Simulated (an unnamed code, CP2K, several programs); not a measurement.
Energy against volume for SrMg2Sb2 (started from an entry of an open crystallographic database), at fixed shape and fractional coordinates, computed by several methods (PBE and r2SCAN, where shown, with plane waves in the unnamed code); the cell shown is that of r2SCAN. With free coordinates or axes held, a curve is too stiff, and on another method's shape its minimum isn't the method's own volume. It is trigonal, P-3m1 (No. 164); conventional cell a = 4.724 Å, c = 7.862 Å, 30.39 Å³ an atom. Sr has 6 Sb at 3.40 Å; Mg has 4 Sb at 2.87–2.90 Å; Sb has 4 Mg at 2.87–2.90 Å and 3 Sr at 3.40 Å. The values are computed, spin-unpolarised, and not measurements. Energies count from each curve's lowest point; fits are third-order Birch-Murnaghan.

```cif
data_structure
_symmetry_space_group_name_H-M 'P-3m1'
_symmetry_Int_Tables_number 164
_cell_length_a 4.7240
_cell_length_b 4.7240
_cell_length_c 7.8617
_cell_angle_alpha 90.000
_cell_angle_beta 90.000
_cell_angle_gamma 120.000
_cell_volume 151.94
loop_
_atom_site_label
_atom_site_type_symbol
_atom_site_symmetry_multiplicity
_atom_site_Wyckoff_symbol
_atom_site_fract_x
_atom_site_fract_y
_atom_site_fract_z
_atom_site_occupancy
Sr1 Sr 1 a 0.00000 0.00000 0.00000 1
Mg1 Mg 2 d 0.33333 0.66667 0.62741 1
Sb1 Sb 2 d 0.33333 0.66667 0.25808 1
```

PBE/DZVP (CP2K), on the shape of the cell shown:
```tsv
V (Å³/atom)	E (meV/atom)
26.741	99.05
28.565	32.57
30.388	0.00
32.211	1.94
34.034	21.04
```
The points scatter about a smooth fit, so no fit is quoted.

PBE, on the shape of its own relaxed cell:
```csv
V (Å³/atom),E (meV/atom)
28.906,15.23
29.829,3.63
30.751,0.00
31.674,3.20
32.596,12.25
```
V₀ = 30.76 Å³ an atom and B₀ = 39 GPa.

PBE/SZV (CP2K), on the shape of the cell shown:
```tsv
V (Å³/atom)	E (meV/atom)
26.741	153.25
28.565	71.09
30.388	22.33
32.211	4.83
34.034	0.00
```
The lowest point is an end point, so the minimum isn't bracketed.

light PBE (260 eV, its own mesh), on the shape of the cell shown:
```
V (Å³/atom)  E (meV/atom)
     27.957         74.64
     29.172         18.41
     30.388          0.00
     31.603         14.32
     32.819         18.31
     34.034         41.77
```
The points scatter about a smooth fit, as a low cutoff and a light mesh can make them, so no fit is quoted.

r2SCAN, on the shape of its own relaxed cell:
```csv
V (Å³/atom),E (meV/atom)
28.565,16.31
29.476,3.87
30.388,0.00
31.299,3.50
32.211,13.31
```
V₀ = 30.39 Å³ an atom and B₀ = 43 GPa.

Wall-clock times with 5 atoms in the input, where recorded: PBE single point in the unnamed code (11 runs), 0.7 to 4 s each; r2SCAN single point in the unnamed code (5 runs), 7.4 to 8.6 s each. They ran on 2 threads of Arm Neoverse V2. The hosts were shared, so the times are rough. The unnamed code was a development build.
